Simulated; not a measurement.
The system is TiW.

```
W Ti
1.0
     1.59373   -2.25463    0.00000
     1.59373    2.25463    0.00000
     0.00000    0.00000    4.46812
W Ti
1 1
Direct
  0.50000 0.50000 0.50000
  0.00000 0.00000 0.00000
```

The cell comes from a database or a generator and needn't be the stable form of this composition.

Base run:

| Quantity | Value |
| --- | --- |
| Program | unnamed code |
| Functional | PBEsol |
| Potentials or basis | all-electron LAPW, scalar-relativistic |
| Cutoff | 281 eV |
| Density cutoff | 1122 eV |
| Basis error allowed | 0.001 eV/atom |
| k mesh | 10 × 10 × 6 |
| Occupations | fermi-dirac, width 0.05 eV |
| Spin | no spin polarisation |

Its results: pressure -5.2 GPa.

Q: After a change of settings the same cell gave: pressure 1.4 GPa. Which change was it?
A. potentials or basis from all-electron LAPW, scalar-relativistic to all-electron LAPW, non-relativistic
B. potentials or basis from all-electron LAPW, scalar-relativistic to all-electron LAPW, inner shells corrected to Dirac's equation
C. k mesh from 10 × 10 × 6 to 8 × 8 × 4
D. potentials or basis from all-electron LAPW, scalar-relativistic to all-electron PAW datasets made for the crystal

A: A.

Caveats: relativity is left out, which matters for the heavier elements (some runs).

Not every run made on this cell is shown here.

Time and hardware: 6 timed runs behind this (inputs of 2 atoms) took 41 s to 2.3 min of wall time each (median 87 s), on one thread of Arm Neoverse V2 or Intel Xeon at 2.5 GHz (Skylake/Cascade Lake). Launch command: `dft run input.yaml --threads 1 --pin off --max-ram 3072MiB --backend cpu --events-out ev --progress --plain --runs-dir out`. The hosts were shared, and the program was a development build.
